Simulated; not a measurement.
# A run on AlNi₂ that went wrong

The input below was meant for crystalline AlNi₂, with PBE, plane waves and PAW.

```yaml
crystal:
  lattice:
    - [3.9740030242, 0.0, 0.0]
    - [-1.9870015121, 3.4415875737, 0.0]
    - [0.0, 0.0, 4.90425882]
  atoms:
    - { symbol: Al, position: [0.3333333333, 0.6666666667, 0.18987406], spin: 2.0 }
    - { symbol: Al, position: [0.6666666667, 0.3333333333, 0.81012594] }
    - { symbol: Ni, position: [0.3333333333, 0.6666666667, 0.68511004] }
    - { symbol: Ni, position: [0.6666666667, 0.3333333333, 0.31488996] }
    - { symbol: Ni, position: [0.0, 0.0, 0.5] }
    - { symbol: Ni, position: [0.0, 0.0, 0.0] }
basis:
  ecutwfc: 420
kpoints:
  mp_grid: { grid: [12, 12, 8] }
hamiltonian:
  xc: pbe
scf:
  occupations: { method: gaussian, width: 0.1 }
output:
  forces: true
  stress: true
  eigenvalues: true
  populations: true
magnetization:
  spin_polarized: false
```

Command:

```bash
dft run input.yaml --threads 1 --pin off --max-ram 2560MiB --backend cpu --events-out ev --progress --plain --runs-dir out
```

Output, shortened:

```text
Error: inconsistent input (magnetization.spin_polarized): false but per-atom `spin:`, `per_species`, `initial_magnetization`, `magnetic_field`, or `spin_locking` is set
```

**Question.** Which fault does the input hold?
A. An atom listed twice
B. No empty bands beside a smearing
C. A Hubbard U on a species that isn't in the cell
D. Starting moments without spin polarisation
E. An atom left out of the cell, with fixed occupations

**Answer.** D. Moments need two spin channels. The cure is the moments removed, as this run is meant to be without spin (a magnetic crystal would need spin polarisation switched on instead).

Mended input, as a difference:

```diff
 crystal:
   atoms:
-    - { symbol: Al, position: [0.3333333333, 0.6666666667, 0.18987406], spin: 2.0 }
+    - { symbol: Al, position: [0.33333333, 0.66666667, 0.18987406] }
-magnetization:
-  spin_polarized: false
```

The mended run converges, with a pressure of 7.18 GPa, no gap.

The mended run took 31 s on 1 thread of Intel(R) Xeon(R) Processor @ 2.70GHz, with other jobs on the host, peak memory 0.56 GiB.